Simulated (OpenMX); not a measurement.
# Mg2Ge in OpenMX: the effect of dispersion

Mg2Ge:

```
Ge Mg
1.0
     0.00000    3.18900    3.18900
     3.18900    0.00000    3.18900
     3.18900    3.18900    0.00000
Ge Mg
1 2
Direct
  0.00000 0.00000 0.00000
  0.75000 0.75000 0.75000
  0.25000 0.25000 0.25000
```

Alike in all runs:

| Property | Result |
| --- | --- |
| Program | OpenMX 3.8.5 |
| Task | single point |
| Functional | PBE |
| Potentials or basis | OpenMX 2013 PBE set, Ge7.0-s3p2d2, Mg7.0-s3p2d1, grid cutoff 500 Ry |
| k mesh | 5 × 5 × 5 |
| Occupations | fermi-dirac, width 0.05 eV |
| Spin | no spin polarisation |

```csv
dispersion,pressure (GPa)
none,?
D3,0.0
D3(BJ),-0.4
D4,0.4
```

Q: What does the run with dispersion none give?

A: Pressure 2.0 GPa.

Caveats: the basis of atomic orbitals isn't converged, which shifts pressures, moduli and gaps.

Timing: 4 timed runs behind this (inputs of 3 atoms) took 62 to 63 s of wall time each, on one thread of Arm Neoverse V2. Among them: PBE single point, 62 s; PBE+D4 single point, 63 s. This isn't a like-for-like benchmark. The hosts were shared with other jobs.
